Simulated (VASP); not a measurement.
SnAu (Yuanjiangite):

```xyz
4
Lattice="4.3140 0.0000 0.0000 -2.1570 3.7360 0.0000 0.0000 0.0000 5.5120" Properties=species:S:1:pos:R:3 pbc="T T T"
Sn    0.0000    2.4907    1.3780
Sn    2.1570    1.2453    4.1340
Au    0.0000    0.0000    0.0000
Au    0.0000    0.0000    2.7560
```

| Item | Value |
| --- | --- |
| Program | VASP 6.6.1 |
| Task | relaxation of cell and atoms |
| Functional | PBE |
| Potentials or basis | VASP PAW PBE potentials, release 64 (Sn, Au) |
| Cutoff | 300 eV |
| k mesh | 6 × 6 × 4 |
| Occupations | methfessel-paxton, width 0.1 eV |
| Spin | no spin polarisation |

At the start: pressure 5.8 GPa; volume 22.21 Å³/atom.

Problem. How do energy, volume and symmetry change on relaxing?

Solution. Over 8 steps the energy falls by 26.7 meV/atom and the volume is 23.69 Å³/atom (+6.7 %); space group P6_3/mmc (No. 194, to 0.05 Å).

The path:
| step | energy change (eV) | largest force (eV/Å) | pressure (GPa) | volume (Å³) |
| --- | --- | --- | --- | --- |
| 1 | 0.0000 | 0.0000 | 5.79 | 88.84 |
| 2 | -0.0612 | 0.0000 | -2.97 | 99.56 |
| 3 | -0.1049 | 0.0000 | 0.03 | 95.02 |
| 4 | -0.1049 | 0.0000 | -0.06 | 95.15 |
| 5 | -0.1057 | 0.0000 | -0.04 | 95.10 |
| 6 | -0.1069 | 0.0000 | -0.12 | 94.94 |
| 7 | -0.1069 | 0.0000 | 0.14 | 94.57 |
| 8 | -0.1069 | 0.0000 | 0.01 | 94.77 |

Final structure:
```cif
data_structure
_symmetry_space_group_name_H-M 'P 1'
_symmetry_Int_Tables_number 1
_cell_length_a 4.3747
_cell_length_b 4.3747
_cell_length_c 5.7178
_cell_angle_alpha 90.000
_cell_angle_beta 90.000
_cell_angle_gamma 120.000
_cell_volume 94.77
loop_
_atom_site_label
_atom_site_type_symbol
_atom_site_fract_x
_atom_site_fract_y
_atom_site_fract_z
_atom_site_occupancy
Sn1 Sn 0.33333 0.66667 0.25000 1
Sn2 Sn 0.66667 0.33333 0.75000 1
Au1 Au 0.00000 0.00000 0.00000 1
Au2 Au 0.00000 0.00000 0.50000 1
```

The PBE cell relaxation behind this (4 atoms in its input) needed 34 s of wall time on one MPI rank of Intel Xeon 6975P-C (Granite Rapids). Command: `mpirun -np 1 vasp_std > vasp.out`. The host was shared, so the time is rough.
